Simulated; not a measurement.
ZrO2 — quadrupolar parameters

The cell is a measured structure from the Crystallography Open Database (COD), ions relaxed with PBE at fixed cell.

Space group P4_2/nmc:1 (No. 137); a = 3.5961, c = 5.1770 Å.

```csv
site,Wyckoff,site symmetry,x,y,z
Zr,2a,-4m2,0.0000,0.0000,0.0000
O,4d,2mm.,0.0000,0.5000,0.2012
```

One atom of each set is listed.

Level of theory: DFT, PBE, plane waves and PAW, scalar-relativistic, 420 eV cutoff, Γ-centred 8×8×6 k-points, Fermi–Dirac smearing 0.02 eV.

V_zz is the principal component of the electric field gradient with the largest magnitude, η = (V_xx − V_yy)/V_zz and C_Q = eQV_zz/h.

Zr-91: I = 5/2, Q = -176.0 mb; O-17: I = 5/2, Q = -25.58 mb. Q values from Pyykkö, Mol. Phys. 116, 1328 (2018).

| site | atoms | first shell | V_zz (10²¹ V/m²) | η | C_Q (MHz) |
| --- | --- | --- | --- | --- | --- |
| Zr | 2 | 8 O at 2.08–2.37 Å | 5.23 | 0.00 | -22.2 |
| O | 4 | 4 Zr at 2.08–2.37 Å | 0.92 | 0.03 | -0.571 |

An axis of threefold or higher order runs through Zr, so V_zz lies along it and η is zero.

At this cell the PBE pressure is 6 GPa, so with PBE the cell would grow if it were relaxed. Without spin–orbit coupling (the program notes it for Zr) the gradients can shift by some per cent, and by up to a factor of two, as the program warns.

The relaxation (3 steps) took 12 s of wall time (12 s of CPU time) and 0.51 GiB at its peak, on 1 thread of Intel Xeon 6975P-C (Granite Rapids) (x86_64; 16 cores open to the job, memory cap 3.0 GiB, no GPU), a shared host with a load of 0.6 a core.
